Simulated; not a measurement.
Runs of the program on CrBr2. Symmetry: C2/m, No. 12, monoclinic system. The conventional cell has a = 7.489 Å, b = 3.662 Å, c = 6.507 Å, α = 90.00°, β = 96.41°, γ = 90.00°. Around Br (site symmetry m) lie 2 Cr at 2.55 Å. Cr (site symmetry 2/m) has 4 Br at 2.55 Å as nearest neighbours. The cell is a database's computed one.

```csv
task,level,spin,U,cutoff (eV),hubbard projectors,double counting,gap on the mesh (eV),pressure (GPa),moment (μB),largest force (eV/Å)
projected density of states,r2SCAN+U,"collinear, ferromagnetic start",Cr d U = 3 eV,500,ortho-atomic (the default),fll (the default),2.17,0.5,4.00,0.16
projected density of states,r2SCAN,"collinear, ferromagnetic start",-,500,-,-,1.07,-0.7,4.00,0.10
projected density of states,r2SCAN+U,"collinear, ferromagnetic start",Cr d U = 5 eV,500,ortho-atomic (the default),fll (the default),2.69,1.3,4.00,0.32
projected density of states,r2SCAN+U,"collinear, ferromagnetic start",Cr d U = 2 eV,500,ortho-atomic (the default),fll (the default),(a),0.1,4.00,(b)
single point,PBE,off,-,420,-,-,none,-4.9,-,0.70
```

Alike in all rows: potentials or basis built-in PAW; cell as given; k mesh 8 × 8 × 4; smearing fermi-dirac 0.05 eV.

Question: Fill in the values left out.

Answer: (a) 1.86; (b) 0.09.

Caveats: the magnetic or orbital state may not be the lowest (some runs); the PAW data sets come from PBE, with cores solved anew for the run's functional, which leaves a small shift of forces and pressure (some runs); the density of states is complete only up to the lowest level of the last band computed (some runs); this functional lacks dispersion, which binds the layers, so the pressure and a relaxed spacing across them are unreliable (some runs); semilocal functionals often make such compounds metallic where correlation or magnetic order opens a gap, which also shifts bond lengths (some runs).

A k mesh can miss the band edges, and the runs leave out spin-orbit coupling on Br.

A gap of «none» marks a metal or a gap under the smearing width.

Run times: 5 timed runs behind this (inputs of 3 atoms) needed 8.9 s to 4.3 min of wall time each (median 1.7 min), on 2 threads of Arm Neoverse N1. Among them: PBE single point, 8.9 s. Launch command: `dft run input.yaml --threads 2 --pin off --max-ram 5632MiB --backend cpu --events-out ev --progress --plain --runs-dir out`. The hosts were shared, so the times are rough. The program was a development build.
